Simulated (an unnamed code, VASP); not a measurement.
## Two plane-wave programs on AlPt

```
CELL_PARAMETERS angstrom
4.87893 0.00000 0.00000
0.00000 4.87893 0.00000
0.00000 0.00000 4.87893
ATOMIC_POSITIONS crystal
Pt 0.84494 0.65506 0.34494
Pt 0.65506 0.34494 0.84494
Pt 0.34494 0.84494 0.65506
Pt 0.15506 0.15506 0.15506
Al 0.15597 0.34403 0.65597
Al 0.34403 0.65597 0.15597
Al 0.65597 0.15597 0.34403
Al 0.84403 0.84403 0.84403
```

The cell is a database's computed one.

Alike in both runs: task single point; functional PBEsol; k mesh 5 × 5 × 5; occupations fermi-dirac, width 0.05 eV; no spin polarisation.

|  | VASP | unnamed code |
| --- | --- | --- |
| version | VASP 6.6.1 | unnamed code |
| potentials or method | VASP PAW PBE potentials, release 64 (Pt, Al) | unnamed-code PAW |
| plane-wave cutoff (eV) | 520 | 420 |
| valence electrons in the cell | 52 | 84 |

|  | VASP | unnamed code | unnamed code less VASP |
| --- | --- | --- | --- |
| gap on the k mesh at the Fermi level (eV) | none | none | - |
| pressure (GPa) | -1.3 | -1.2 | +0.11 |
| rms of the force components (eV/Å) | 0.020 | 0.022 | +0.0021 |

Atom by atom the forces differ by 0.002 eV/Å (rms over components). A gap of «none» marks a metal or a gap that the smearing closes. With one functional, cell and mesh, what is left measures potentials, basis and numerics. The two sets of potentials don't hold the same shells in valence.

Caveats: the PAW data sets were made with another functional, which shifts forces and pressure a little (VASP); the PAW data sets come from PBE, with cores solved anew for the run's functional, which leaves a small shift of forces and pressure (unnamed code). Spin-orbit coupling is left out, which matters for the levels of Pt.

How long it took:

- unnamed code: 1.8 s of wall time on 4 threads of an Arm Neoverse V2, started by `dft run input.yaml --threads 4 --pin off --max-ram 11264MiB --backend cpu --events-out ev --progress --plain --runs-dir out`.

Each run was timed once on a host shared with other jobs, which can slow it. A time includes anything else that the run computed. The unnamed code was a development build.
